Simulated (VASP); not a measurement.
# AgI (P6_3mc) in VASP: further runs

AgI is run at these levels: r2SCAN; tasks: single point.

Program: VASP 6.6.1. These are calculated values, not measurements. Logs are shortened: lines on timing, memory, paths and dates and some standing lists are left out, and cuts for length are marked.

### Step 1. The cell of the first run

Symmetry: P6_3mc, No. 186, hexagonal system. The conventional cell has a = 4.559 Å, b = 4.559 Å, c = 7.470 Å, α = 90.00°, β = 90.00°, γ = 120.00°. Within 3.6 Å of I (site symmetry 3m) lie 4 Ag at 2.76 to 2.81 Å. Ag (site symmetry 3m) has 4 I at 2.76 to 2.81 Å within 3.6 Å.

### Step 2. Single point, r2SCAN

File POSCAR:

```
AgI
1.0
    4.5591937027      0.0000000000      0.0000000000
   -2.2795968513      3.9483775673      0.0000000000
    0.0000000000      0.0000000000      7.4695286806
I Ag
2 2
Direct
    0.3333333333      0.6666666667      0.5000000000
    0.6666666667      0.3333333333      0.0000000000
    0.3333333333      0.6666666667      0.1300000000
    0.6666666667      0.3333333333      0.6300000000
```

File INCAR.step1:

```
SYSTEM = AgI
PREC = Accurate
ENCUT = 520
ISMEAR = 0
SIGMA = 0.01
LREAL = .FALSE.
LASPH = .TRUE.
NELM = 60
NBANDS = 26
GGA = PE
ALGO = Normal
EDIFF = 1E-4
LWAVE = .TRUE.
LCHARG = .FALSE.
```

File INCAR.step2:

```
SYSTEM = AgI
PREC = Accurate
ENCUT = 520
EDIFF = 1E-6
ISMEAR = 0
SIGMA = 0.01
LREAL = .FALSE.
LASPH = .TRUE.
NELM = 60
ALGO = Normal
ISIF = 2
LWAVE = .FALSE.
LCHARG = .TRUE.
METAGGA = R2SCAN
LMIXTAU = .TRUE.
LELF = .TRUE.
LVHAR = .TRUE.
NBANDS = 26
ISTART = 1
```

File KPOINTS:

```
regular mesh
0
G
  6 6 3
  0 0 0
```

Potentials or basis: VASP PAW PBE potentials, release 64 (I, Ag).

Launch:

```bash
$ cat potpaw_PBE.64/I/POTCAR potpaw_PBE.64/Ag/POTCAR > POTCAR
$ cp INCAR.step1 INCAR
$ mpirun -np 1 vasp_std > vasp.out
$ cp INCAR.step2 INCAR
$ mpirun -np 1 vasp_std > vasp.out
```

OUTCAR:

```text
SYSTEM = AgI
   PREC = Accurate
   ENCUT = 520
   EDIFF = 1E-6
   ISMEAR = 0
   LREAL = .FALSE.
   LASPH = .TRUE.
   NELM = 60
   ISIF = 2
   METAGGA = R2SCAN
   ISTART = 1

 ion  position               nearest neighbor table
   1  0.333  0.667  0.500-   3 2.76   4 2.81   4 2.81   4 2.81
   2  0.667  0.333  0.000-   4 2.76   3 2.81   3 2.81   3 2.81
   3  0.333  0.667  0.130-   1 2.76   2 2.81   2 2.81   2 2.81
   4  0.667  0.333  0.630-   2 2.76   1 2.81   1 2.81   1 2.81

  LATTYP: Found a hexagonal cell.
 ALAT       =     4.5591937027
 C/A-ratio  =     1.6383442266

  Lattice vectors:

 A1 = (   4.5591937027,   0.0000000000,   0.0000000000)
 A2 = (  -2.2795968513,   3.9483775673,   0.0000000000)
 A3 = (   0.0000000000,   0.0000000000,   7.4695286806)

Analysis of symmetry for initial positions (statically):
=====================================================================
 Subroutine PRICEL returns:
 Original cell was already a primitive cell.

 Routine SETGRP: Setting up the symmetry group for a
 hexagonal supercell.

 Subroutine GETGRP returns: Found 12 space group operations
 (whereof  6 operations were pure point group operations)
 out of a pool of 24 trial point group operations.

The static configuration has the point symmetry C_3v.
 The point group associated with its full space group is C_6v.

Analysis of symmetry for dynamics (positions and initial velocities):
=====================================================================
 Subroutine PRICEL returns:
 Original cell was already a primitive cell.

 Routine SETGRP: Setting up the symmetry group for a
 hexagonal supercell.

 Subroutine GETGRP returns: Found 12 space group operations
 (whereof  6 operations were pure point group operations)
 out of a pool of 24 trial point group operations.

The dynamic configuration has the point symmetry C_3v.
 The point group associated with its full space group is C_6v.

 Subroutine INISYM returns: Found 12 space group operations
 (whereof  6 operations are pure point group operations),
 and found     1 'primitive' translations

----------------------------------------------------------------------------------------

                                     Primitive cell

  volume of cell :     134.4621

  direct lattice vectors                    reciprocal lattice vectors
     4.559193703  0.000000000  0.000000000     0.219337029  0.126634293  0.000000000
    -2.279596851  3.948377567  0.000000000     0.000000000  0.253268585  0.000000000
     0.000000000  0.000000000  7.469528681     0.000000000  0.000000000  0.133877256

  length of vectors
     4.559193703  4.559193703  7.469528681     0.253268585  0.253268585  0.133877256

  position of ions in fractional coordinates (direct lattice)
     0.333333333  0.666666667  0.500000000
     0.666666667  0.333333333  0.000000000
     0.333333333  0.666666667  0.130000000
     0.666666667  0.333333333  0.630000000

  ion indices of the primitive-cell ions
   primitive index   ion index
                 1           1
                 2           2
                 3           3
                 4           4

----------------------------------------------------------------------------------------

 KPOINTS: regular mesh

Automatic generation of k-mesh.
 Grid dimensions read from file:
 generate k-points for:    6    6    3

 Generating k-lattice:

  Cartesian coordinates                     Fractional coordinates (reciprocal lattice)
     0.036556171  0.021105715  0.000000000     0.166666667 -0.000000000  0.000000000
     0.000000000  0.042211431  0.000000000     0.000000000  0.166666667  0.000000000
     0.000000000  0.000000000  0.044625752     0.000000000  0.000000000  0.333333333

  Length of vectors
     0.042211431  0.042211431  0.044625752

  Shift w.r.t. Gamma in fractional coordinates (k-lattice)
     0.000000000  0.000000000  0.000000000

 Subroutine IBZKPT returns following result:
 ===========================================

 Found     14 irreducible k-points:

 Following reciprocal coordinates:
            Coordinates               Weight
  0.000000  0.000000  0.000000      1.000000
  0.166667 -0.000000  0.000000      6.000000
  0.333333  0.000000  0.000000      6.000000
  0.500000 -0.000000  0.000000      3.000000
  0.166667  0.166667  0.000000      6.000000
  0.333333  0.166667  0.000000     12.000000
  0.333333  0.333333  0.000000      2.000000
  0.000000  0.000000  0.333333      2.000000
  0.166667 -0.000000  0.333333     12.000000
  0.333333  0.000000  0.333333     12.000000
  0.500000 -0.000000  0.333333      6.000000
  0.166667  0.166667  0.333333     12.000000
  0.333333  0.166667  0.333333     24.000000
  0.333333  0.333333  0.333333      4.000000
   k-points           NKPTS =     14   k-points in BZ     NKDIM =     14   number of bands    NBANDS=     26
   number of dos      NEDOS =    301   number of ions     NIONS =      4
   total plane-waves  NPLWV =  72576
   dimension x,y,z NGX =    36 NGY =   36 NGZ =   56
   dimension x,y,z NGXF=    72 NGYF=   72 NGZF=  112
   ions per type =               2   2
   NGX,Y,Z   is equivalent  to a cutoff of  13.13, 13.13, 12.46 a.u.
   NGXF,Y,Z  is equivalent  to a cutoff of  26.25, 26.25, 24.93 a.u.
 SYSTEM =  AgI
   PREC   = accura    normal or accurate (medium, high low for compatibility)
   ISTART =      1    job   : 0-new  1-cont  2-samecut
   ICHARG =      0    charge: 1-file 2-atom 10-const
   ISPIN  =      1    spin polarized calculation?
   LNONCOLLINEAR =      F non collinear calculations
   LSORBIT =      F    spin-orbit coupling
   LASPH  =      T    aspherical Exc in radial PAW
   ENCUT  =  520.0 eV  38.22 Ry    6.18 a.u.   8.48  8.48 13.89*2*pi/ulx,y,z
   NELM   =     60;   NELMIN=  2; NELMDL=  0     # of ELM steps
   EDIFF  = 0.1E-05   stopping-criterion for ELM
   LREAL  =      F    real-space projection
   EDIFFG = 0.1E-04   stopping-criterion for IOM
   NSW    =      0    number of steps for IOM
   IBRION =     -1    ionic relax: 0-MD 1-quasi-New 2-CG
   NFREE  =      0    steps in history (QN), initial steepest desc. (CG)
   ISIF   =      2    stress and relaxation
   ISYM   =      2    0-nonsym 1-usesym 2-fastsym
   POTIM  = 0.5000    time-step for ionic-motion
   TEBEG  =    0.0;   TEEND  =   0.0 temperature during run
   PSTRESS=    0.0 pullay stress
   NELECT =      36.0000    total number of electrons
   NUPDOWN=      -1.0000    fix difference up-down
   EMIN   =  10.00;   EMAX   =-10.00  energy-range for DOS
   EFERMI =   0.00;   METHOD = LEGACY
   ISMEAR =     0;   SIGMA  =   0.01  broadening in eV -4-tet -1-fermi 0-gaus
   EFERMI_NEDOS =   21; number of points for ismear=-14 and -15
   IALGO  =     38    algorithm
   IMIX   =      4    mixing-type and parameters
     AMIX     =   0.40;   BMIX     =  1.00
     AMIX_MAG =   1.60;   BMIX_MAG =  1.00
  volume/ion in A,a.u.               =      33.62       226.85
  Fermi-wavevector in a.u.,A,eV,Ry     =   1.055137  1.993921 15.147570  1.113315
  Thomas-Fermi vector in A             =   2.190324
   LORBIT       =      0    0 simple, 1 ext, 2 COOP (PROOUT), +10 PAW based schemes
   METAGGA = R2SCAN    functional components
   LHFCALC =     F    Hartree Fock is set to
   AEXX    =    0.0000 exact exchange contribution
   IVDW    =     0    specifies the selected vdW correction
   LEPSILON=     F    determine dielectric tensor
   LRPA    =     F    only Hartree local field effects (RPA)
 non-spin polarized calculation
 Gauss-broadening in eV      SIGMA  =   0.01
  energy-cutoff  :      520.00
  volume of cell :      134.46
 maximum number of plane-waves:      3669
 NGX is ok and might be reduce to    36
   NGX = 17   NGY = 17   NGZ = 27

 number of electron      36.0000008 magnetization

 Free energy of the ion-electron system (eV)
  ---------------------------------------------------
  ext. energy  EPLUGINS =         0.00000000
  ---------------------------------------------------
  free energy    TOTEN  =       -93.00905496 eV

  energy without entropy =      -93.00905496  energy(sigma->0) =      -93.00905496

 E-fermi :   3.1938     XC(G=0):  -9.0309

 val. band max:        3.0798967643   @ k =   0.0000   0.0000   0.0000
 cond. band min:       4.9227773820   @ k =   0.0000   0.0000   0.0000
 fundamental gap:      1.8428806177
 Fermi energy:         3.1937663674

 k-point     1 :       0.0000    0.0000    0.0000
  band No.  band energies     occupation
      1     -10.2335      2.00000
      2      -9.9093      2.00000
      3      -1.3983      2.00000
      4      -1.3185      2.00000
      5      -1.3185      2.00000
      6      -1.3172      2.00000
[... 18 lines left out ...]
     25      10.2462      0.00000
     26      10.8469      0.00000

 k-point     2 :       0.1667   -0.0000    0.0000
  band No.  band energies     occupation
      1     -10.1650      2.00000
      2      -9.8762      2.00000
      3      -1.3799      2.00000
      4      -1.3502      2.00000
      5      -1.2772      2.00000
      6      -1.2135      2.00000
[... 18 lines left out ...]
     25      10.3927      0.00000
     26      10.8057      0.00000

 k-point     3 :       0.3333    0.0000    0.0000
  band No.  band energies     occupation
      1     -10.0114      2.00000
      2      -9.8197      2.00000
      3      -1.4571      2.00000
      4      -1.3054      2.00000
      5      -1.2029      2.00000
      6      -1.0956      2.00000
[... 18 lines left out ...]
     25      10.8540      0.00000
     26      11.5425      0.00000

 k-point     4 :       0.5000   -0.0000    0.0000
  band No.  band energies     occupation
      1      -9.9152      2.00000
      2      -9.8072      2.00000
      3      -1.4480      2.00000
      4      -1.3179      2.00000
      5      -1.1715      2.00000
      6      -1.0424      2.00000
[... 18 lines left out ...]
     25      11.0749      0.00000
     26      12.8722      0.00000
[... 206 lines left out ...]
      1      -9.9981      2.00000
      2      -9.8874      2.00000
      3      -1.4824      2.00000
      4      -1.4328      2.00000
      5      -1.1994      2.00000
      6      -1.1873      2.00000
[... 18 lines left out ...]
     25      10.4372      0.00000
     26      11.0317      0.00000

 k-point    13 :       0.3333    0.1667    0.3333
  band No.  band energies     occupation
      1      -9.8880      2.00000
      2      -9.8325      2.00000
      3      -1.4626      2.00000
      4      -1.4130      2.00000
      5      -1.1699      2.00000
      6      -1.0674      2.00000
[... 18 lines left out ...]
     25      11.0410      0.00000
     26      11.3859      0.00000

 k-point    14 :       0.3333    0.3333    0.3333
  band No.  band energies     occupation
      1      -9.8326      2.00000
      2      -9.8326      2.00000
      3      -1.3150      2.00000
      4      -1.3150      2.00000
      5      -1.2737      2.00000
      6      -1.0638      2.00000
[... 18 lines left out ...]
     25      11.7061      0.00000
     26      11.8248      0.00000

------------------------ aborting loop because EDIFF is reached ----------------------------------------

  FORCE on cell =-STRESS in cart. coord.  units (eV):
  Direction    XX          YY          ZZ          XY          YZ          ZX
  --------------------------------------------------------------------------------------
  -------------------------------------------------------------------------------------
  Total        1.3180330      1.3180330      1.9024591      0.0000000      0.0000000      0.0000000
  in kB       15.7049636     15.7049636     22.6686670      0.0000000      0.0000000      0.0000000
  external PRESSURE =      18.0261981 kB  Pullay stress =       0.0000000 kB

 VOLUME and BASIS-vectors are now :
 -----------------------------------------------------------------------------
  energy-cutoff  :      520.00
  volume of cell :      134.46
      direct lattice vectors                 reciprocal lattice vectors
     4.559193703  0.000000000  0.000000000     0.219337029  0.126634293  0.000000000
    -2.279596851  3.948377567  0.000000000     0.000000000  0.253268585  0.000000000
     0.000000000  0.000000000  7.469528681     0.000000000  0.000000000  0.133877256

 POSITION                                       TOTAL-FORCE (eV/Angst)
 -----------------------------------------------------------------------------------
     -0.00000      2.63225      3.73476        -0.000000      0.000000      0.085771
      2.27960      1.31613      0.00000         0.000000     -0.000000      0.085771
     -0.00000      2.63225      0.97104        -0.000000     -0.000000     -0.085771
      2.27960      1.31613      4.70580         0.000000      0.000000     -0.085771
 -----------------------------------------------------------------------------------
    total drift:                               -0.000000     -0.000000     -0.000746

  FREE ENERGIE OF THE ION-ELECTRON SYSTEM (eV)
  ---------------------------------------------------
  free  energy   TOTEN  =       -93.0090549609 eV

  energy  without entropy=      -93.0090549609  energy(sigma->0) =      -93.00905496
```

Wall time 4.9 min (1 thread of AMD EPYC 7R43 (Zen 3), shared host); peak memory 0.25 GiB.

Results:

* Free energy: -93.0091 eV
* Pressure: 1.8 GPa
* Largest force: 0.086 eV/Å
* Band gap on the k mesh: 1.84 eV

Forces in eV/Å, atoms in the order of the input:
```
I    0.000  0.000  0.086
I    0.000  0.000  0.086
Ag   0.000  0.000 -0.086
Ag   0.000  0.000 -0.086
```

Caveat: the PAW data sets were made with another functional, which shifts forces and pressure a little; spin-orbit coupling is left out, which moves the levels of the heavy elements. r2SCAN opens gaps a little over a GGA but as a rule still falls short of measured ones.

(Part 1 of 2 ends here.)
